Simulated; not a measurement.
Space group Pm-3m (No. 221). a = 4.079 Å, b = 4.079 Å, c = 4.079 Å, α = 90.00°, β = 90.00°, γ = 90.00°
```tsv
atom	site	symmetry	x	y	z
Ba	1a	m-3m	0.0000	0.0000	0.0000
Zn	1b	m-3m	0.5000	0.5000	0.5000
```

Equation of state of this BaZn structure (not necessarily the ground state), with shape and atoms relaxed at each volume where symmetry leaves them free. It has no gap at any of these volumes. Method: DFT r2SCAN, scalar-relativistic, plane waves, PAW.

Settings: cutoff 500 eV, Γ-centred mesh 10×10×10 on the computed 2-atom cell, Gaussian smearing of 0.10 eV; no spin polarisation.

```tsv
V (Å³/atom)	E − E(largest V) (meV/atom)	P (GPa)
31.886	2.12	1.60
32.904	-5.23	0.75
33.922	-7.56	0.02
34.939	-5.61	-0.60
35.957	0.00	-1.14
```

Question: Fit a third-order Birch–Murnaghan equation to E(V).

Answer: V0 = 33.94 Å³/atom, B0 = 22 GPa, B0' = 4.2.

Spin-orbit coupling is left out, which matters for the bands of heavy elements.

Wall-clock times with 2 atoms in the input, where recorded: r2SCAN single point (4 runs), 4 to 4.4 s each; r2SCAN cell relaxation, 9.5 s. They ran on one thread of Intel Xeon 6975P-C (Granite Rapids). Each time covers all that its run computed. The hosts were shared, and the program was a development build.
